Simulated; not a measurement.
# A series in volume scale on PbS

Free energy against uniform scaling of the volume at fixed shape and fractions; periodic cell, basis, potentials, k mesh and filling as listed. The results are calculated, by an electronic-structure code.

The cell before it is scaled or strained (space group P-6m2, No. 187):
```
cell vectors (Å)
   4.0897     0.0000     0.0000
  -2.0448     3.5418     0.0000
   0.0000     0.0000     3.7882
atoms (fractions of the cell vectors)
Pb  0.00000  0.00000  0.00000
S   0.66667  0.33333  0.50000
```

Settings of every row: functional PBEsol; dispersion none; potentials all-electron LAPW; k mesh 6x6x6; k shift 0x0x0; occupations fermi dirac; smearing width 0.1 eV; spin none.

Limits: coarse k mesh, up to 40 meV an atom off; no spin-orbit coupling, which can matter with elements this heavy; the cell comes from a prototype or a list of computed structures and needn't be the stable phase.

| row | volume scale | V (Å³/atom) | energy above lowest point (meV/atom) |
| --- | --- | --- | --- |
| 1 | 0.94 | 25.79 | 0 |
| 2 | 0.97 | 26.613 | 3.2 |
| 3 | 1 | 27.436 | ? |
| 4 | 1.03 | 28.259 | 33 |
| 5 | 1.06 | 29.082 | 57.2 |

Question: what energy above lowest point should row 3 give?

Worked fit of energy above lowest point. Take u = (V_r/V)^(2/3) − 1 with V_r = 27.436 Å³ an atom, which is twice the finite (Eulerian) strain; such expansions in the strain, on which the Birch-Murnaghan equation of state is built, carry the rest volume and the bulk modulus. The shown rows have u = 0.04211, 0.02051, -0.01951, -0.0381. Least squares give energy above lowest point = 14.63 − 752.2 × u + 9603 × u² meV/atom; a straight line predicts inner rows, each left out in turn, worse (root mean square 8.9 against 0.1 meV/atom). All shown rows lie on it to the printed digit. Its lowest point lies at u = 0.0392, or V = 25.9 Å³ an atom, and the curvature there gives the bulk modulus at fixed shape and fractions, B = (4/9)(1 + u)² E″(u)/V = 57 GPa. Letting shape and atoms relax would as a rule lower it, by much in layered, chain or molecular crystals. The withheld row has u = 0, so the fit gives 14.63 − 752.2 × (0) + 9603 × (0)² = 14.6 meV/atom.

The calculation gave 14.6 meV/atom. The fit meets it to the printed digit.

Time and hardware: 5 timed runs behind this (inputs of 2 atoms) took 12 to 15 s of wall time each (median 14 s), on one thread of Arm Neoverse V1. The hosts were shared, and the program was a development build.
